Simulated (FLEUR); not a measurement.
Runs of FLEUR MaX-R8.1 (later development tree) on CuO (Tenorite). It takes space group C2/c (No. 15, monoclinic). Conventional cell: a = 4.684 Å, b = 3.423 Å, c = 5.129 Å, α = 90.00°, β = 99.54°, γ = 90.00°. Around Cu (site symmetry -1) lie 4 O at 1.95 to 1.96 Å. O (site symmetry 2) has 4 Cu at 1.95 to 1.96 Å as nearest neighbours. 

```csv
task,level,U,k mesh,gmax,muffin-tin radii,local orbitals a species,max iterations,mixing factor,kmax,gap on the mesh (eV),V0 of scaled cells (Å³/atom),B0 (GPa),largest force (eV/Å)
equation of state,r2SCAN,-,10 × 10 × 5,16.2 1/bohr,"Cu 1.88, O 1.43 bohr","Cu 5, O 3",-,-,5.21 1/bohr,-,10.07,186,-
single point,PBE,-,10 × 10 × 5,16.2 1/bohr,"Cu 1.88, O 1.43 bohr","Cu 5, O 3",60,0.05,5.21 1/bohr,none,-,-,(b)
single point,PBEsol,-,10 × 10 × 5,16.2 1/bohr,"Cu 1.88, O 1.43 bohr","Cu 5, O 3",60,0.05,5.21 1/bohr,none,-,-,0.36
single point,PBEsol+U,Cu d U = 5 eV,8 × 8 × 4,15.8 1/bohr,"Cu 1.92, O 1.46 bohr","Cu 4, O 3",100,0.05,5.1 1/bohr,none,-,-,-
equation of state,PBE,-,10 × 10 × 5,16.2 1/bohr,"Cu 1.88, O 1.43 bohr","Cu 5, O 3",-,-,5.21 1/bohr,-,10.47,162,-
single point,PBEsol+U,Cu d U = 6 eV,8 × 8 × 4,15.8 1/bohr,"Cu 1.92, O 1.46 bohr","Cu 4, O 3",100,0.05,5.1 1/bohr,none,-,-,-
equation of state,PBEsol,-,10 × 10 × 5,16.2 1/bohr,"Cu 1.88, O 1.43 bohr","Cu 5, O 3",-,-,5.21 1/bohr,-,(a),186,-
```

Alike in all rows: potentials or basis all-electron, FLAPW; no spin polarisation; cell as given; smearing fermi-dirac 0.05 eV.

**Question.** Estimate the missing entries.

**Answer.** (a) 9.98; (b) 0.26.

Caveats: the run has no spin polarisation; the cell was scaled at fixed shape and fractional positions, which overstates the stiffness of a crystal with free parameters, most of all of layers and chains (some runs); semilocal functionals often make such compounds metallic where correlation or magnetic order opens a gap, which also shifts bond lengths (some runs); U without spin polarisation on a metal has little footing (some runs); the meta-GGA is that of a development version, with a GGA for the radial functions and cores and without core tails (some runs).

A k mesh can miss the band edges.

A gap of «none» marks a metal or a gap under the smearing width.

Not every run made on this cell is shown here.

Wall times with 4 atoms in the input, where recorded: PBEsol single point, 4.3 min on 4 MPI ranks of Arm Neoverse V1; PBEsol+U single point (2 runs), 4.5 to 4.8 min each on one thread of Arm Neoverse V2; PBE single point, 14 min on one thread of Arm Neoverse V1. Launch command of the longest: `inpgen -f crystal.txt -profile fastHighL; fleur_MPI`. Each time covers all that its run computed. The hosts were shared with other jobs, which can slow a run.
